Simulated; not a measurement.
**Ionic part of the dielectric constant of GaP at 8 GPa, mode by mode**

Theory: DFT PBE, scalar-relativistic, plane waves, PAW. Settings: 420 eV plane-wave cutoff, Γ-centred 12×12×6 mesh, fixed occupations. No spin polarisation. Phonons by linear response, acoustic sum rule imposed.

It takes space group P6_3mc (No. 186, hexagonal). Conventional cell: a = 3.769 Å, b = 3.769 Å, c = 6.223 Å, α = 90.00°, β = 90.00°, γ = 120.00°. Around Ga (site symmetry 3m) lie 4 P at 2.31 to 2.32 Å. Around P (site symmetry 3m) lie 4 Ga at 2.31 to 2.32 Å.

Other phases may be more stable at this pressure. The run warned that the force constants aren't converged on this k mesh, so the frequencies and all that is formed from them are rough.

The primitive cell has V = 76.56 Å³ and ε∞,yy = 9.726. Each polar mode adds Δε = (4.92064×10⁷/V)·S/ν² along y, with S its oscillator strength in e²/amu, ν in cm⁻¹ and V in Å³.

Problem. From these modes, find each Δε and ε0,yy.
```json
{"ν (cm⁻¹)": "382.7", "S_yy (e²/amu)": "0.3525"}
```

Solution.
```json
{"ν (cm⁻¹)": "382.7", "Δε": "1.55"}
```

The sum is 1.547, so ε0,yy = 11.27; the run's tensor has 11.27.

Problem. Where do the longitudinal modes lie for a wave vector along y?

Solution. At 412 cm⁻¹. The Lyddane–Sachs–Teller product Π(ν_LO/ν_TO)² = 1.16 matches ε0/ε∞ = 1.16.

This wurtzite form isn't the usual stable structure of the compound at low pressure.

Cost: 1 run of about 6.4 core-minutes, on Intel Xeon Platinum 8488C (Sapphire Rapids) (shared hosts).